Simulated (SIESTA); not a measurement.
NiO2 under changes of volume

One of the cells (10.348 Å³/atom); the others are scaled copies at fixed shape and fractional positions:

```
Ni O
1.0
     2.43770   -1.40705    0.00000
     2.43770    1.40705    0.00000
    -1.60732    0.00000    4.52531
Ni O
1 2
Direct
  0.00000 0.00000 0.00000
  0.26200 0.26200 0.76900
  0.73800 0.73800 0.23100
```

- Program: SIESTA 5.4.2
- Functional: PBEsol
- Potentials or basis: PseudoDojo 0.4 standard (PBEsol files)
- Basis: DZP (energy shift 0.003 Ry; two zetas on semicore shells)
- Grid cutoff: 800 Ry
- Energy shift: 0.003 Ry
- k mesh: 8 × 8 × 4
- Occupations: fermi-dirac, width 0.05 eV
- Spin: collinear spin, ferromagnetic start
- Starting moments: [1.0, 0.0, 0.0] μB

```csv
volume (Å³/atom),energy over the lowest point (meV/atom),pressure (GPa),gap on the mesh (eV),largest force (eV/Å)
9.727,0.00,-5.7,0.69,1.121
9.934,9.98,-9.5,0.67,1.355
10.141,?,?,?,?
10.348,43.32,-16.2,0.64,1.770
10.555,66.03,-18.9,0.62,1.951
10.762,91.97,-21.2,0.60,2.120
10.969,120.73,-23.3,0.59,2.273
```

Task: What does the run at 10.141 Å³/atom give?

Result: Energy over the lowest point 24.50 meV/atom; pressure -12.9 GPa; gap on the mesh 0.65 eV; largest force 1.573 eV/Å.

Worked out: A Birch-Murnaghan fit of order 3 (a polynomial in V^(-2/3)) to the other rows has its minimum at 9.46 Å³/atom, just outside them, with B0 = V·E''(V) = 220 GPa and B' = 4.5 at fixed shape and positions, which overstates the stiffness. It gives 24.56 meV/atom at 10.141 Å³/atom, against the run's 24.50, and -dE/dV = -13.0 GPa, against -12.9. A straight line through the other rows of the gap, of slope -0.846 eV per unit of ln V, gives 0.65 eV, against the run's 0.65.

Energies are extrapolated to zero smearing.

Caveats: short orbitals over semicore shells can move pressures by several GPa; the basis of atomic orbitals isn't converged, which shifts pressures, moduli and gaps; forces of over 1 eV/Å show positions far from the minimum, so gaps and moduli don't describe the material at rest.

A mesh can miss the band edges.

Timing: 7 timed runs behind this (PBEsol single point; inputs of 3 atoms) took 44 to 65 s of wall time each (median 56 s), on one thread of Intel Xeon 6975P-C (Granite Rapids). Launch command of the longest: `siesta < NiO2.fdf > NiO2.out 2>&1`. The hosts were shared, so the times are rough.
